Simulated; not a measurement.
# TiNi (P4/nmm): notebook

The runs below take TiNi through single point, equation of state, phonons, with r2SCAN, PBEsol.

All numbers are computed with an electronic-structure code; they aren't measurements. Logs are shortened: lines on timing, memory, paths and dates and some standing lists are left out, and cuts for length are marked.

## (1) Starting point

Symmetry: P4/nmm, No. 129, tetragonal system. Conventional cell: a = 3.822 Å, b = 3.822 Å, c = 3.636 Å, α = 90.00°, β = 90.00°, γ = 90.00°. Around Ni (site symmetry -4m2) lie 8 Ti at 2.59 to 2.69 Å and 4 Ni at 2.70 Å. Ti (site symmetry 4mm) is surrounded by 8 Ni at 2.59 to 2.69 Å and 4 Ti at 2.71 Å.

The cell comes from a database or a generator and needn't be the stable form of this composition.

## (2) Single point, r2SCAN, collinear spin, ferromagnetic start, 12.48 Å³/atom (volume scaled by 0.94)

Input file input.yaml:

```yaml
crystal:
  lattice:
    - [3.7439252099, 0.0, 0.0]
    - [0.0, 3.7439252099, 0.0]
    - [0.0, 0.0, 3.5620199878]
  atoms:
    - { symbol: Ni, position: [0.0, 0.0, 0.0], spin: 1.0 }
    - { symbol: Ni, position: [0.5, 0.5, 0.0], spin: 1.0 }
    - { symbol: Ti, position: [0.5, 0.0, 0.519199], spin: 1.0 }
    - { symbol: Ti, position: [0.0, 0.5, 0.480801], spin: 1.0 }
hamiltonian:
  xc: r2scan
  pseudopotentials: { kind: paw }
magnetization:
  spin_polarized: true
kpoints:
  mp_grid: { grid: [7, 7, 7] }
scf:
  occupations: { method: fermi_dirac, width: 0.05 }
output:
  forces: true
  stress: true
  eigenvalues: true
  write_density: true
  write_potential: true
  elf: true
  volumetric_format: npy
```

Potentials or basis: built-in PAW.

On the command line:

```
dft run input.yaml --threads 2 --pin off --max-ram 5632MiB --backend cpu --events-out ev --progress --plain --runs-dir out
```

The program printed:

```text
Warning: RAYON_NUM_THREADS=2 ignored (pool sized by the plan → 2); use --threads N
Engine: dft, x86_64-unknown-linux-gnu
Pseudopotentials: kind: paw
Pseudopotential: Ni, paw, valence charge 18, recommended cutoff 500 eV (meta_gga), Ni.paw
Pseudopotential: Ti, paw, valence charge 12, recommended cutoff 500 eV (meta_gga), Ti.paw
Functional definition: r2SCAN
  parameter k0 = 0.174
  parameter k1 = 0.065
  parameter a1 = 4.9479
  exchange = r2scan_x(k0 = k0, k1 = k1, a1 = a1)
  correlation = r2scan_c
Crystal: 4 atoms, lattice volume = 49.929 Å³
Basis set: ecut = 500 eV, 1277 PW (Γ), exchange–correlation on 120×120×108 points (64 copies of the dense FFT grid, shifted against one another)
Bands: 39, of which v1, the nominal top of the filled ones, is band 30 counted from 1 (29 counted from 0)
Symmetry: 16 space group operations
Space group: P4/nmm (ITA 129), of the structure as read, at distance tolerance 3.7e-5 Å
Magnetic group: BNS 129.411 (UNI 1071), of the structure as read, at distance tolerance 3.7e-5 Å
k-points: 40 of 343
Non-local potential: Ni, projectors of the file, l = 0: 3, l = 1: 2, l = 2: 3, l = 3: 1
Non-local potential: Ti, projectors of the file, l = 0: 3, l = 1: 2, l = 2: 3, l = 3: 1
PAW form: soft (Blöchl's): semilocal exchange-correlation on the pseudo side does not see the compensation charge
PAW frozen core: Ni, regenerated for the run's functional (the file was generated under x = pbe(κ = 0.804, μ = 0.2195149727645171), c = pbe(β = 0.06672455060314922))
PAW frozen core: Ti, regenerated for the run's functional (the file was generated under x = pbe(κ = 0.804, μ = 0.2195149727645171), c = pbe(β = 0.06672455060314922))
PAW one-centre angular grid: Ni, 590 points (default); XC on 160 Gauss nodes
PAW one-centre angular grid: Ti, 590 points (default); XC on 160 Gauss nodes
Initial density: superposition of atomic densities (chi_scale 0.1, normalization cell)
Starting moments: Σ|m| = 4 μB on 4 of 4 sites
Initial wavefunctions: pseudopotential atomic-orbital guess
Functional: x = r2scan, c = r2scan; τ floored in thin density (d = 2e-4 eV/Å³)
SCF iter   1: F=—  HF=-16698.365750 eV  |F-HF|=—  |Δ(HF+E_count)|=         —  Δρ=6.47e-2 (↑6.47e-2 ↓3.10e-2)  dr2=2.45e0  dr2_τ=4.02e-2  dr2_m=5.16e-1  M=2.423 μB ∫|m|=2.481 μB  β_m=0.76  ethr=3.10e-3  ⟨swp⟩=4.2  Hψ=9627  notcnv=0
Mixer restart at iter 1: flushing history
preconditioner: auto → Kerker (q_TF=auto, 2.813 Å⁻¹)  [metal: Δε(μ)=0.034 eV  Ē_g=5.769 eV  σ=0.050 eV  W_gap=0.17  n_scr=18 (ndim 8)  ℏωp=27.8 eV  f_vac=0.000  D(μ)=2.52/eV (n_scr^D=26)]
spin=Collinear: Kerker preconditioning applied to the charge; magnetization (m = ρ↑ − ρ↓) channel mixes plain (no charge-response kernel on spin).
SCF iter   2: F=—  HF=-16698.316442 eV  |F-HF|=—  |Δ(HF+E_count)|=   4.93e-2  Δρ=2.89e-2 (↑2.83e-2 ↓2.89e-2)  dr2=1.56e0  dr2_τ=5.67e-3  dr2_m=6.84e-2  M=2.226 μB ∫|m|=2.342 μB  β_m=1.00  ethr=3.10e-3  ⟨swp⟩=2.7  Hψ=5653  notcnv=0  defer=107  κ⁻¹=1.0e0(r=1)
SCF iter   3: F=—  HF=-16699.005992 eV  |F-HF|=—  |Δ(HF+E_count)|=   6.90e-1  Δρ=2.06e-2 (↑1.73e-2 ↓2.06e-2)  dr2=8.64e-1  dr2_τ=1.62e-3  dr2_m=9.28e-3  M=2.051 μB ∫|m|=2.230 μB  β_m=0.94  ethr=2.60e-3  ⟨swp⟩=2.0  Hψ=3820  notcnv=0  defer=107  κ⁻¹=1.0e-1(r=2)
SCF iter   4: F=—  HF=-16700.161436 eV  |F-HF|=—  |Δ(HF+E_count)|=    1.16e0  Δρ=1.42e-2 (↑6.31e-3 ↓1.42e-2)  dr2=1.93e-1  dr2_τ=5.90e-4  dr2_m=1.68e-2  M=1.624 μB ∫|m|=1.927 μB  β_m=1.00  ethr=1.44e-3  ⟨swp⟩=3.2  Hψ=6033  notcnv=0  defer=99  κ⁻¹=2.1e-2(r=3)
[... 11 lines left out ...]
SCF iter  15: F=—  HF=-16700.503701 eV  |F-HF|=—  |Δ(HF+E_count)|=   1.79e-4  Δρ=1.77e-4 (↑1.31e-4 ↓1.77e-4)  dr2=1.76e-6  dr2_τ=3.39e-8  dr2_m=1.04e-5  M=0.983 μB ∫|m|=1.045 μB  β_m=1.00  ethr=1.26e-8  ⟨swp⟩=2.7  Hψ=5741  notcnv=0  defer=96  κ⁻¹=4.0e-6(r=8)
SCF iter  16: F=—  HF=-16700.503853 eV  |F-HF|=—  |Δ(HF+E_count)|=   1.53e-4  Δρ=8.95e-5 (↑8.95e-5 ↓8.19e-5)  dr2=3.00e-7  dr2_τ=1.52e-8  dr2_m=3.27e-6  M=0.974 μB ∫|m|=1.032 μB  β_m=1.00  ethr=2.93e-9  ⟨swp⟩=3.0  Hψ=6766  notcnv=0  defer=96  κ⁻¹=1.1e-5(r=8)
SCF iter  17: F=—  HF=-16700.503888 eV  |F-HF|=—  |Δ(HF+E_count)|=   3.45e-5  Δρ=7.70e-5 (↑6.11e-5 ↓7.70e-5)  dr2=3.51e-7  dr2_τ=1.29e-8  dr2_m=2.14e-6  M=0.970 μB ∫|m|=1.027 μB  β_m=1.00  ethr=5.00e-10  ⟨swp⟩=3.0  Hψ=6719  notcnv=0  defer=96  κ⁻¹=6.9e-6(r=8)
SCF iter  18: F=—  HF=-16700.503924 eV  |F-HF|=—  |Δ(HF+E_count)|=   3.58e-5  Δρ=2.92e-5 (↑2.92e-5 ↓2.35e-5)  dr2=1.07e-7  dr2_τ=1.58e-9  dr2_m=2.80e-7  M=0.961 μB ∫|m|=1.017 μB  β_m=1.00  ethr=5.00e-10  ⟨swp⟩=3.0  Hψ=7372  notcnv=0  defer=96  κ⁻¹=5.0e-5(r=8)
SCF iter  19: F=—  HF=-16700.503929 eV  |F-HF|=—  |Δ(HF+E_count)|=   5.53e-6  Δρ=1.63e-5 (↑1.03e-5 ↓1.63e-5)  dr2=2.23e-8  dr2_τ=3.94e-10  dr2_m=7.12e-8  M=0.959 μB ∫|m|=1.014 μB  β_m=1.00  ethr=1.78e-10  ⟨swp⟩=3.0  Hψ=6080  notcnv=0  defer=96  κ⁻¹=1.8e-4(r=8)
SCF iter  20: F=—  HF=-16700.503931 eV  |F-HF|=—  |Δ(HF+E_count)|=   1.83e-6  Δρ=1.27e-5 (↑8.33e-6 ↓1.27e-5)  dr2=9.00e-9  dr2_τ=2.33e-10  dr2_m=4.69e-8  M=0.958 μB ∫|m|=1.013 μB  β_m=1.00  ethr=3.72e-11  ⟨swp⟩=3.0  Hψ=6230  notcnv=0  defer=96  κ⁻¹=6.2e-5(r=8)
SCF iter  21: F=—  HF=-16700.503932 eV  |F-HF|=—  |Δ(HF+E_count)|=   1.17e-6  Δρ=5.51e-6 (↑4.69e-6 ↓5.51e-6)  dr2=5.37e-9  dr2_τ=2.01e-10  dr2_m=9.32e-9  M=0.958 μB ∫|m|=1.012 μB  β_m=1.00  ethr=1.50e-11  ⟨swp⟩=3.0  Hψ=7750  notcnv=0  defer=96  κ⁻¹=6.7e-6(r=8)
SCF iter  22: F=—  HF=-16700.503932 eV  |F-HF|=—  |Δ(HF+E_count)|=   2.39e-7  Δρ=3.91e-6 (↑3.07e-6 ↓3.91e-6)  dr2=4.62e-9  dr2_τ=1.06e-10  dr2_m=3.74e-9  M=0.957 μB ∫|m|=1.012 μB  β_m=1.00  ethr=8.94e-12  ⟨swp⟩=2.9  Hψ=5907  notcnv=0  defer=96  κ⁻¹=1.9e-5(r=8)
SCF iter  23: F=—  HF=-16700.503932 eV  |F-HF|=—  |Δ(HF+E_count)|=   1.74e-8  Δρ=2.71e-6 (↑2.15e-6 ↓2.71e-6)  dr2=7.85e-10  dr2_τ=5.33e-11  dr2_m=2.33e-9  M=0.956 μB ∫|m|=1.011 μB  β_m=1.00  ethr=7.69e-12  ⟨swp⟩=11.2  Hψ=21561  notcnv=0  κ⁻¹=2.1e-5(r=8)
SCF iter  24: F=-16700.503933 eV  HF=-16700.503933 eV  |F-HF|=2.55e-9  |Δ(HF+E_count)|=   7.85e-8  Δρ=2.94e-6 (↑2.94e-6 ↓1.03e-6)  dr2=6.42e-9  dr2_τ=3.74e-11  dr2_m=5.82e-10  M=0.957 μB ∫|m|=1.011 μB  ethr=1.31e-12  ⟨swp⟩=8.4  Hψ=19331  notcnv=0
SCF 1 converged in 24 iterations: F = -16700.503933 eV  dr2 = 6.42e-9
this state was not tested for a lower state beside it, because the mixer in use, unlike msr1, does not test its closes by its own steps (another_mixer; see scf.mixing.algorithm and scf.lower_state_search)
SCF converged after 24 iterations
Magnetization: 0.9570 μB (30.4785 up, 29.5215 down)
Absolute magnetization: 1.0111 μB (∫|ρ↑−ρ↓|, with the PAW one-centre terms)
Spin contamination: 0.0265 ħ² per cell (⟨S²⟩ above its minimum at these occupations)
Per-site moments (μB) at R_I (Å): [(0.10542933698037556, 1.0465898717039686), (0.10542933698037564, 1.0465898717039686), (0.31132392299173506, 1.0465898717039686), (0.31132392299173495, 1.0465898717039686)]
Free energy (F): -16700.503933 eV
Harris-Foulkes:  -16700.503933 eV  (|F-HF|=2.55e-9)
Internal energy: -16700.470625 eV  (E = F + TS)
E sigma→0 (E₀):  -16700.487279 eV
Entropy (-TS):   -0.033308 eV (-8.327 meV/atom)
Fermi energy:    17.556911 eV
--- Per-component energies (eV) ---
  E_band       = -892.275434
  E_kinetic    = 1120.489137
  E_local      = -8909.626788  (includes V_loc(G=0)·N_el)
  E_nonlocal   = 1288.742760
  E_hartree    = 3777.618956
  E_xc         = -347.945869
  E_vxc        = -507.125581  (∫ρ·V_xc dr)
  E_paw        = -5399.092587  (= ΣΔE_a)
  E_vpaw       = -1476.587284  (= ΣTr[D̂ρ^β])
  E_aug_tail   = 0.000634  (compensation charges beyond the density's cutoff)
  E_vtau       = 36.600978  (kinetic-family band-sum trace: ∫τ·v_τ [+ j·A + Jᵃ·Aᵃ] dr)
  E_ewald      = -8229.549816
  E_core_change = -1.107051  (= ΣΔE_core)
  E_smearing   = -0.033308  (= −TS)
  E_closure    = 0.000000  (closes the sum)
  Σ components = -16700.503933   (vs F -16700.503933, Δ=0.00e0)
--- Forces (eV/Å), atoms counted from 1 ---
  atom   1  Ni     0.00000000     0.00000000     0.00000000
  atom   2  Ni     0.00000000     0.00000000     0.00000000
  atom   3  Ti     0.00000000     0.00000000    -0.26929123
  atom   4  Ti     0.00000000     0.00000000     0.26929123
  max |Σ_I F_I| component: 5.55e-17 eV/Å
--- Stress (GPa, compression-positive) ---
       10.486524       0.000000       0.000000
        0.000000      10.486524       0.000000
        0.000000       0.000000       7.881105
  P = ⅓ Tr σ = 9.6181 GPa (96.181 kbar)
--- Band table (eV; the first three rows and the last of 80) ---
  k-point 0 ↑: bands = ["-89.7799", "-89.7699", "-48.7069", "-48.7009", "-48.7009", "-48.6949", "-48.6453", "-48.6453", "-41.7776", "-41.5350", "-17.3023", "-17.3023", "-16.9132", "-16.7154", "-16.5713", "-16.5713", "9.1253", "12.6929", "12.9794", "13.1718", "13.4936", "13.6826", "13.6826", "15.3868", "15.3868", "16.1251", "16.6424", "16.7355", "17.5971", "18.0991", "19.7889", "19.7889", "19.9705", "19.9921", "19.9921", "20.7357", "20.7357", "21.4117", "21.5586"]
  k-point 1 ↑: bands = ["-89.7799", "-89.7699", "-48.7076", "-48.7009", "-48.7009", "-48.6952", "-48.6452", "-48.6452", "-41.7760", "-41.5344", "-17.3023", "-17.3023", "-16.9276", "-16.7249", "-16.5712", "-16.5712", "9.4209", "12.9060", "13.0514", "13.3151", "13.5915", "13.7831", "13.7831", "15.4312", "15.4312", "16.1345", "16.5977", "16.6428", "17.3875", "17.7315", "18.2617", "18.2617", "19.9560", "20.5137", "20.5137", "20.9974", "21.3918", "21.7647", "21.7647"]
  k-point 2 ↑: bands = ["-89.7799", "-89.7699", "-48.7092", "-48.7008", "-48.7008", "-48.6958", "-48.6452", "-48.6452", "-41.7725", "-41.5331", "-17.3023", "-17.3023", "-16.9599", "-16.7462", "-16.5711", "-16.5711", "10.2541", "13.1458", "13.5036", "13.6493", "13.8500", "14.0784", "14.0784", "15.5387", "15.5387", "16.1549", "16.2504", "16.6437", "16.6573", "16.7810", "16.9194", "16.9194", "19.7012", "20.0763", "20.0763", "20.4903", "21.3465", "22.0506", "23.7882"]
  k-point 39 ↓: bands = ["-89.5872", "-89.5867", "-48.5563", "-48.5555", "-48.5058", "-48.5030", "-48.4406", "-48.4377", "-41.2567", "-41.2454", "-16.9355", "-16.9031", "-16.5782", "-16.5666", "-16.0819", "-16.0465", "12.7022", "12.8261", "13.6044", "13.6431", "15.1857", "15.3122", "15.3675", "15.3769", "15.4667", "15.4866", "16.4489", "17.0984", "17.4456", "17.5064", "17.8421", "18.1722", "18.3514", "18.5196", "20.2465", "20.6713", "21.0092", "21.0687", "21.4694"]
```

It took 35 s on 2 threads of Intel Xeon Platinum 8259CL at 2.50GHz (Skylake/Cascade Lake), shared host; peak memory 0.67 GiB.

Results:

| Property | Result |
| --- | --- |
| Free energy | -16700.5039 eV |
| Pressure | 9.6 GPa |
| Largest force | 0.269 eV/Å |
| Band gap on the k mesh | none (metal or under the smearing width) |
| Net moment | 0.96 μB per cell |
| Absolute moment | 1.01 μB per cell |
| Site moments | Ni +0.11; Ti +0.31 μB |

Caveat: the magnetic or orbital state may not be the lowest; the PAW data sets come from PBE, with cores solved anew for the run's functional, which leaves a small shift of forces and pressure.

## (3) Single point, r2SCAN, collinear spin, ferromagnetic start, 12.75 Å³/atom (volume scaled by 0.96)

input.yaml: that of step 2 with these lines changed.

```diff
@@ -2,5 +2,5 @@
   lattice:
-    - [3.7439252099, 0.0, 0.0]
-    - [0.0, 3.7439252099, 0.0]
-    - [0.0, 0.0, 3.5620199878]
+    - [3.7702917491, 0.0, 0.0]
+    - [0.0, 3.7702917491, 0.0]
+    - [0.0, 0.0, 3.5871054621]
   atoms:
@@ -23,5 +23 @@
   eigenvalues: true
-  write_density: true
-  write_potential: true
-  elf: true
-  volumetric_format: npy
```

Potentials or basis: built-in PAW.

On the command line:

```
dft run input.yaml --threads 2 --pin off --max-ram 5632MiB --backend cpu --events-out ev --progress --plain --runs-dir out
```

Wall time 34 s (2 threads of Intel Xeon Platinum 8259CL at 2.50GHz (Skylake/Cascade Lake), shared host); peak memory 0.67 GiB.

It converged, with:

- Free energy: -16700.5538 eV
- Pressure: 5.5 GPa
- Largest force: 0.244 eV/Å
- Band gap on the k mesh: none (metal or under the smearing width)
- Net moment: 1.02 μB per cell
- Absolute moment: 1.08 μB per cell
- Site moments: Ni +0.12; Ti +0.33 μB

Caveat: the magnetic or orbital state may not be the lowest; the PAW data sets come from PBE, with cores solved anew for the run's functional, which leaves a small shift of forces and pressure.

## (4) Single point, r2SCAN, collinear spin, ferromagnetic start, 13.01 Å³/atom (volume scaled by 0.98)

input.yaml: that of step 3 with these lines changed.

```diff
@@ -2,5 +2,5 @@
   lattice:
-    - [3.7702917491, 0.0, 0.0]
-    - [0.0, 3.7702917491, 0.0]
-    - [0.0, 0.0, 3.5871054621]
+    - [3.7962945828, 0.0, 0.0]
+    - [0.0, 3.7962945828, 0.0]
+    - [0.0, 0.0, 3.6118449022]
   atoms:
```

On the command line:

```
dft run input.yaml --threads 2 --pin off --max-ram 5632MiB --backend cpu --events-out ev --progress --plain --runs-dir out
```

Run time: 32 s. Hardware: 2 threads of Intel Xeon Platinum 8259CL at 2.50GHz (Skylake/Cascade Lake), shared host; peak memory 0.66 GiB.

Results (log left out):

```yaml
Free_energy: -16700.5778 eV
Pressure: 1.8 GPa
Largest_force: 0.218 eV/Å
Band_gap_on_the_k_mesh: none (metal or under the smearing width)
Net_moment: 1.10 μB per cell
Absolute_moment: 1.17 μB per cell
Site_moments: Ni +0.13; Ti +0.35 μB
```

Caveat: the magnetic or orbital state may not be the lowest; the PAW data sets come from PBE, with cores solved anew for the run's functional, which leaves a small shift of forces and pressure.

## (5) Single point, r2SCAN, collinear spin, ferromagnetic start, 13.28 Å³/atom

input.yaml: that of step 4 with these lines changed.

```diff
@@ -2,5 +2,5 @@
   lattice:
-    - [3.7962945828, 0.0, 0.0]
-    - [0.0, 3.7962945828, 0.0]
-    - [0.0, 0.0, 3.6118449022]
+    - [3.821946, 0.0, 0.0]
+    - [0.0, 3.821946, 0.0]
+    - [0.0, 0.0, 3.63625]
   atoms:
```

On the command line:

```
dft run input.yaml --threads 2 --pin off --max-ram 5632MiB --backend cpu --events-out ev --progress --plain --runs-dir out
```

Run time: 32 s. Hardware: 2 threads of Intel Xeon Platinum 8259CL at 2.50GHz (Skylake/Cascade Lake), shared host; peak memory 0.67 GiB.

The run converged. Its results:

```yaml
Free_energy: -16700.5788 eV
Pressure: -1.5 GPa
Largest_force: 0.193 eV/Å
Band_gap_on_the_k_mesh: none (metal or under the smearing width)
Net_moment: 1.19 μB per cell
Absolute_moment: 1.27 μB per cell
Site_moments: Ni +0.15; Ti +0.38 μB
```

Caveat: the magnetic or orbital state may not be the lowest; the PAW data sets come from PBE, with cores solved anew for the run's functional, which leaves a small shift of forces and pressure.

## (6) Single point, r2SCAN, collinear spin, ferromagnetic start, 13.54 Å³/atom (volume scaled by 1.02)

input.yaml: that of step 5 with these lines changed.

```diff
@@ -2,5 +2,5 @@
   lattice:
-    - [3.821946, 0.0, 0.0]
-    - [0.0, 3.821946, 0.0]
-    - [0.0, 0.0, 3.63625]
+    - [3.8472576383, 0.0, 0.0]
+    - [0.0, 3.8472576383, 0.0]
+    - [0.0, 0.0, 3.6603318276]
   atoms:
```

Potentials or basis: built-in PAW.

On the command line:

```
dft run input.yaml --threads 2 --pin off --max-ram 5632MiB --backend cpu --events-out ev --progress --plain --runs-dir out
```

Wall time 29 s (2 threads of Intel Xeon Platinum 8259CL at 2.50GHz (Skylake/Cascade Lake), shared host); peak memory 0.68 GiB.

The run converged. Its results:

- Free energy: -16700.5591 eV
- Pressure: -4.4 GPa
- Largest force: 0.170 eV/Å
- Band gap on the k mesh: none (metal or under the smearing width)
- Net moment: 1.27 μB per cell
- Absolute moment: 1.36 μB per cell
- Site moments: Ni +0.17; Ti +0.40 μB

Caveat: the magnetic or orbital state may not be the lowest; the PAW data sets come from PBE, with cores solved anew for the run's functional, which leaves a small shift of forces and pressure.

## (7) Single point, r2SCAN, collinear spin, ferromagnetic start, 13.81 Å³/atom (volume scaled by 1.04)

input.yaml: that of step 6 with these lines changed.

```diff
@@ -2,5 +2,5 @@
   lattice:
-    - [3.8472576383, 0.0, 0.0]
-    - [0.0, 3.8472576383, 0.0]
-    - [0.0, 0.0, 3.6603318276]
+    - [3.8722405308, 0.0, 0.0]
+    - [0.0, 3.8722405308, 0.0]
+    - [0.0, 0.0, 3.6841008821]
   atoms:
@@ -23 +23,5 @@
   eigenvalues: true
+  write_density: true
+  write_potential: true
+  elf: true
+  volumetric_format: npy
```

On the command line:

```
dft run input.yaml --threads 2 --pin off --max-ram 5632MiB --backend cpu --events-out ev --progress --plain --runs-dir out
```

Run time: 34 s. Hardware: 2 threads of Intel Xeon Platinum 8259CL at 2.50GHz (Skylake/Cascade Lake), shared host; peak memory 0.68 GiB.

It converged, with:

```
Free energy            : -16700.5208 eV
Pressure               : -7.1 GPa
Largest force          : 0.148 eV/Å
Band gap on the k mesh : none (metal or under the smearing width)
Net moment             : 1.34 μB per cell
Absolute moment        : 1.44 μB per cell
Site moments           : Ni +0.18; Ti +0.42 μB
```

Caveat: the magnetic or orbital state may not be the lowest; the PAW data sets come from PBE, with cores solved anew for the run's functional, which leaves a small shift of forces and pressure.

## (8) Single point, r2SCAN, collinear spin, ferromagnetic start, 14.08 Å³/atom (volume scaled by 1.06)

input.yaml: that of step 7 with these lines changed.

```diff
@@ -2,5 +2,5 @@
   lattice:
-    - [3.8722405308, 0.0, 0.0]
-    - [0.0, 3.8722405308, 0.0]
-    - [0.0, 0.0, 3.6841008821]
+    - [3.8969051482, 0.0, 0.0]
+    - [0.0, 3.8969051482, 0.0]
+    - [0.0, 0.0, 3.7075671255]
   atoms:
@@ -23,5 +23 @@
   eigenvalues: true
-  write_density: true
-  write_potential: true
-  elf: true
-  volumetric_format: npy
```

On the command line:

```
dft run input.yaml --threads 2 --pin off --max-ram 5632MiB --backend cpu --events-out ev --progress --plain --runs-dir out
```

Run time: 33 s. Hardware: 2 threads of Intel Xeon Platinum 8259CL at 2.50GHz (Skylake/Cascade Lake), shared host; peak memory 0.69 GiB.

It converged, with:

- Free energy: -16700.4658 eV
- Pressure: -9.5 GPa
- Largest force: 0.130 eV/Å
- Band gap on the k mesh: none (metal or under the smearing width)
- Net moment: 1.41 μB per cell
- Absolute moment: 1.52 μB per cell
- Site moments: Ni +0.20; Ti +0.43 μB

Caveat: the magnetic or orbital state may not be the lowest; the PAW data sets come from PBE, with cores solved anew for the run's functional, which leaves a small shift of forces and pressure.

## (9) Equation of state, r2SCAN, collinear spin, ferromagnetic start

Potentials or basis: built-in PAW.

No new run: the results of the series are fitted here.

What came out:

| Item | Value |
| --- | --- |
| Equilibrium volume | 13.16 Å³/atom |
| Bulk modulus at fixed shape and positions | 162 GPa |
| Pressure derivative of the bulk modulus | 4.4 |

Energy against volume, from the lowest point:
```tsv
volume (Å³/atom)	energy (meV/atom)
12.482	18.71
12.748	6.25
13.013	0.24
13.279	0.00
13.545	4.92
13.810	14.49
14.076	28.23
```

Caveat: the magnetic or orbital state may not be the lowest; the cell was scaled at fixed shape and fractional positions, which overstates the stiffness of a crystal with free parameters, most of all of layers and chains; the PAW data sets were made with another functional, which shifts forces and pressure a little.

(Part 1 of 2 ends here.)
